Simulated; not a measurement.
Computed with DFT PBE, scalar-relativistic, plane waves, PAW. Settings: cutoff 420 eV, Γ-centred meshes spaced at most about 0.3 Å⁻¹, and about 0.25 Å⁻¹ or finer for metals (2π included), Gaussian smearing. No spin polarisation.

Temperature and zero-point effects are left out.

Two relaxed structures of NaAu₂:

A.

```
Na Au
1.0
     1.48191    0.85558    7.46920
    -1.48191    0.85558    7.46920
     0.00000   -1.71116    7.46920
Na Au
1 2
Cartesian
  0.0000 0.0000 0.0000
  0.0000 0.0000 4.9960
  0.0000 0.0000 17.4116
```

B.

```
Na Au
1.0
     0.00000    3.97044    3.97044
     3.97044    0.00000    3.97044
     3.97044    3.97044    0.00000
Na Au
2 4
Direct
  0.25000 0.25000 0.25000
  0.00000 0.00000 0.00000
  0.62500 0.12500 0.62500
  0.62500 0.62500 0.12500
  0.12500 0.62500 0.62500
  0.62500 0.62500 0.62500
```

Task: Which form is favoured at zero pressure, and by what margin per atom?

Result: B is lower, by 262 meV/atom. A has space group R-3m (No. 166), 18.9 Å³/atom and no gap on its mesh; B has the cubic Laves (C15) type, space group Fd-3m (No. 227), 20.9 Å³/atom and no gap. Counting all near atoms (those within 1.25 times the shortest distance at each site; a plus sign parts nearer from farther groups), A has Na 12, Au 12 and B has Na 16, Au 6+6. The lower one is the more open, so pressure narrows the difference. In A, Na is surrounded by 6 Na at 2.96 Å and 6 Au at 3.01 Å; Au has 9 Au at 2.96–3.05 Å and 3 Na at 3.01 Å. In B, Na is surrounded by 12 Au at 3.29 Å and 4 Na at 3.44 Å; around Au lie 6 Au at 2.81 Å and 6 Na at 3.29 Å. Origin: A, invented; B, reached from a cell as deposited in COD, among other starts.

Spin–orbit coupling, which can matter for Au, is left out. Cells relaxed within their symmetry can be saddle points.
